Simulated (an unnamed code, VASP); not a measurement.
One calculation of As, two programs

```
As
1.0
     2.70368    0.00000    0.00000
     0.00000    2.70368    0.00000
     0.00000    0.00000    2.70368
As
1
Direct
  0.50000 0.50000 0.50000
```

This isn't the form of As at room conditions, which is rhombohedral.

Alike in both runs: task relaxation of cell and atoms; functional BLYP; dispersion D4; k mesh 10 × 10 × 10; occupations fermi-dirac, width 0.05 eV; no spin polarisation.

```csv
,VASP,unnamed code
version,VASP 6.6.1,unnamed code
potentials or method,"VASP PAW PBE potentials, release 64 (As)",unnamed-code PAW
plane-wave cutoff (eV),600,420
valence electrons in the cell,5,15
```

|  | VASP | unnamed code | unnamed code less VASP |
| --- | --- | --- | --- |
| gap on the k mesh at the Fermi level, each at its own relaxed structure (eV) | none | none | - |
| relaxed volume (Å³/atom) | 20.15 | 20.05 | -0.101 |
| relaxed cell length with the largest relative difference (Å) | 2.721 | 2.717 | -0.0046 |
| energy change over the relaxation (meV/atom) | -2 | -1 | +0.9 |

A gap of «none» marks a metal or a gap that the smearing closes. The two sets of potentials don't hold the same shells in valence.

Caveats: pairwise dispersion overbinds metals, which lowers pressure and volume; the PAW data sets were made with another functional, which shifts forces and pressure a little (VASP); the plane-wave basis is chosen anew once the cell has moved, so the energies of steps on either side of that aren't comparable (unnamed code); the PAW data sets come from PBE, with cores solved anew for the run's functional, which leaves a small shift of forces and pressure (unnamed code).

Time and hardware:

- unnamed code: 2 s of wall time on 2 threads of an Arm Neoverse V2, started by `dft run input.yaml --threads 2 --pin off --max-ram 5632MiB --backend cpu --events-out ev --progress --plain --runs-dir out`.

Each run was timed once on a shared host, so it is rough. The unnamed code's time covers its whole relaxation, of 4 steps. The unnamed code was a development build. These times show the scale of the cost.
